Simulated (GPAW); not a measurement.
ErSe:

```
Er Se
1.0
     0.00000    2.83742    2.83742
     2.83742    0.00000    2.83742
     2.83742    2.83742    0.00000
Er Se
1 1
Direct
  0.00000 0.00000 0.00000
  0.50000 0.50000 0.50000
```

The cell comes from a database or a generator and needn't be the stable form of this composition.

```yaml
Program: GPAW 26.7.0
Task: single point
Functional: PBE
Potentials_or_basis: GPAW PAW data sets (gpaw-data 1.2.1)
Cutoff: 800 eV
Basis: pw
k_mesh: 8 × 8 × 8
Occupations: fermi-dirac, width 0.05 eV
Spin: collinear spin, ferromagnetic start
Starting_moments: "[3.0, 0.0] μB"
```

On this cell: pressure 6.3 GPa; largest force zero by symmetry; net moment 2.19 μB per cell; site moments Er +2.27; Se +0.01 μB; band gap on the k mesh none (metal or under the smearing width).

The same run follows on a disturbed copy (atoms moved at random, drawn with an rms of 0.05 Å):

```
Er Se
1.0
     0.00000    2.83742    2.83742
     2.83742    0.00000    2.83742
     2.83742    2.83742    0.00000
Er Se
1 1
Direct
  0.00322 0.00379 0.00452
  0.48476 0.51931 0.50029
```

Question: What changes?

Answer: The energy (extrapolated to zero smearing) moves by +8.9 meV/atom; pressure 6.5 GPa; largest force 0.494 eV/Å; net moment 2.19 μB per cell; site moments Er +2.27; Se +0.01 μB; band gap on the k mesh none (metal or under the smearing width).

Forces on the atoms (eV/Å):
```
Er   0.217 -0.441 -0.056
Se  -0.217  0.441  0.056
```

Stress tensor (GPa, compression positive):
```
 6.44  0.07  0.01
 0.07  6.83 -0.02
 0.01 -0.02  6.32
```

Caveats: one-centre terms of the f shell are cut off; the magnetic or orbital state may not be the lowest; spin-orbit coupling is left out, which moves the levels of the heavy elements; without U or exact exchange the f levels are misplaced, which can close gaps and shift moments and volumes.

Timing: of two timed runs behind this (PBE single point; inputs of 2 atoms), the shorter needed 2.3 min of wall time and the longer 25 min, on one thread of Arm Neoverse V1. The hosts were shared with other jobs.
